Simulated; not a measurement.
# ZrO2 under changes of volume

One of the cells (10.990 Å³/atom); the others are scaled copies at fixed shape and fractional positions:

```
Zr O
1.0
     0.00000    2.54507    2.54507
     2.54507    0.00000    2.54507
     2.54507    2.54507    0.00000
Zr O
1 2
Cartesian
  0.0000 0.0000 0.0000
  3.8176 3.8176 3.8176
  1.2725 1.2725 1.2725
```

Measurements of this composition are mostly on another form, of space group No. 14.

* Program: an electronic-structure code
* Functional: PBEsol
* Potentials or basis: all-electron LAPW, scalar-relativistic
* Cutoff: 290 eV (chosen from the basis error)
* Basis error allowed: 0.002 eV/atom
* k mesh: 9 × 9 × 9
* Occupations: fermi-dirac, width 0.05 eV
* Spin: no spin polarisation

| volume (Å³/atom) | energy over the lowest point (meV/atom) | pressure (GPa) | gap on the mesh (eV) |
| --- | --- | --- | --- |
| 10.331 | 18.97 | 13.0 | 3.50 |
| 10.551 | 5.44 | 6.8 | 3.45 |
| 10.770 | 0.00 | 1.2 | 3.39 |
| 10.990 | 1.82 | -3.8 | 3.34 |
| 11.210 | ? | ? | ? |
| 11.430 | 24.43 | -12.4 | 3.23 |
| 11.650 | 43.97 | -16.0 | 3.18 |

**Question.** What does the run at 11.210 Å³/atom give?

**Answer.** Energy over the lowest point 10.19 meV/atom; pressure -8.3 GPa; gap on the mesh 3.28 eV.

Worked out: A Birch-Murnaghan fit of order 3 (a polynomial in V^(-2/3)) to the other rows has its minimum at 10.82 Å³/atom with B0 = V·E''(V) = 254 GPa and B' = 4.2. It gives 10.18 meV/atom at 11.210 Å³/atom, against the run's 10.19, and -dE/dV = -8.3 GPa, against -8.3. A straight line through the other rows of the gap, of slope -2.69 eV per unit of ln V, gives 3.28 eV, against the run's 3.28.

Energies are extrapolated to zero smearing.

Caveats: an odd mesh through Γ misses points on the zone boundary, where band edges often lie. Spin-orbit coupling on Zr is left out.

The runs don't all hold the same shells in valence.

Timing: 7 timed runs behind this (PBEsol single point; inputs of 3 atoms) needed 7 to 7.8 s of wall time each (median 7.4 s), on 2 threads of Intel Xeon Platinum 8375C (Ice Lake). Launch command: `dft run input.yaml --threads 2 --pin off --max-ram 6144MiB --backend cpu --events-out ev --progress --plain --runs-dir out`. The hosts were shared, so the times are rough. The program was a development build.
